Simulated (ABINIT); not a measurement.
Crystal: Zr.

```
Zr
1.0
    -1.81000    1.81000    1.81000
     1.81000   -1.81000    1.81000
     1.81000    1.81000   -1.81000
Zr
1
Direct
  0.00000 0.00000 0.00000
```

This isn't the form of Zr at room conditions, which is hcp.

Base run:

```yaml
Program: ABINIT 10.8.3 (patched build)
Functional: PBEsol
Potentials_or_basis: PseudoDojo NC SR PBEsol v0.4.1 standard
Cutoff: 789 eV
k_mesh: 8 × 8 × 8
Occupations: fermi-dirac, width 0.05 eV
Spin: no spin polarisation
```

Its results: pressure -6.7 GPa.

Question: The run is repeated on the same cell with these changes: k mesh from 8 × 8 × 8 to 12 × 12 × 12, with 2 shifts; occupations from fermi-dirac, width 0.05 eV to methfessel-paxton, width 0.1 eV. What comes out?

Answer: Pressure -7.2 GPa.

Timing: of two timed runs behind this, the shorter took 7.8 s of wall time and the longer 2.2 min, on one thread of Arm Neoverse V1. For example: PBEsol single point, 7.8 s. The hosts were shared with other jobs.
